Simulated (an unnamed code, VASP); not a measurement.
**ZrB: VASP beside the unnamed code**

The input INCAR:

```
SYSTEM = ZrB
PREC = Accurate
ENCUT = 520
EDIFF = 1E-6
ISMEAR = 0
SIGMA = 0.1
LREAL = .False.
LASPH = .True.
NELM = 80
ALGO = Normal
ISIF = 2
LWAVE = .False.
LCHARG = .False.
GGA = PS
NBANDS = 14
```

KPOINTS

```
regular mesh
0
Gamma
  14 14 14
  0 0 0
```

POSCAR

```
ZrB
1.0
    0.0000000000      2.3558650544      2.3558650544
    2.3558650544      0.0000000000      2.3558650544
    2.3558650544      2.3558650544      0.0000000000
Zr B
1 1
Direct
    0.0000000000      0.0000000000      0.0000000000
    0.5000000000      0.5000000000      0.5000000000
```

Input for the unnamed code:

```yaml
crystal:
  lattice:
    - [0.0, 2.3558650544, 2.3558650544]
    - [2.3558650544, 0.0, 2.3558650544]
    - [2.3558650544, 2.3558650544, 0.0]
  atoms:
    - { symbol: Zr, position: [0.0, 0.0, 0.0] }
    - { symbol: B, position: [0.5, 0.5, 0.5] }
basis:
  ecutwfc: 420
kpoints:
  mp_grid: { grid: [14, 14, 14] }
hamiltonian:
  xc: pbesol
scf:
  occupations: { method: gaussian, width: 0.1 }
output:
  forces: true
  stress: true
  eigenvalues: true
```

Alike in both runs: task single point; functional PBEsol; k mesh 14 × 14 × 14; occupations gaussian, width 0.1 eV; no spin polarisation.

```csv
,VASP,unnamed code
version,VASP 6.6.1,unnamed code
potentials or method,"VASP PAW PBE potentials, release 64 (Zr_sv, B)","scalar-relativistic, plane waves, PAW"
plane-wave cutoff (eV),520,420
valence electrons in the cell,15,15
```

|  | VASP | unnamed code | unnamed code less VASP |
| --- | --- | --- | --- |
| gap on the k mesh at the Fermi level (eV) | none | none | - |
| pressure (GPa) | 19.5 | 19.2 | -0.28 |

A gap of «none» marks a metal or a gap that the smearing closes. With one functional, cell and mesh, what is left measures potentials, basis and numerics.

Caveats: so large a pressure means that the cell lies far from this level's equilibrium, or that cutoff or potentials fall short (VASP); the potentials were made for another functional, which shifts forces and pressure (VASP).

Run times:

- unnamed code: 1.9 s of wall time on 1 thread of an Arm Neoverse V1, started by `dft run input.yaml --threads 1 --pin off --max-ram 2560MiB --backend cpu --events-out ev --progress --plain --runs-dir out`.

Each time is that of a single run on a shared host, so it is rough. A time includes anything else that the run computed. The unnamed code was a development build.
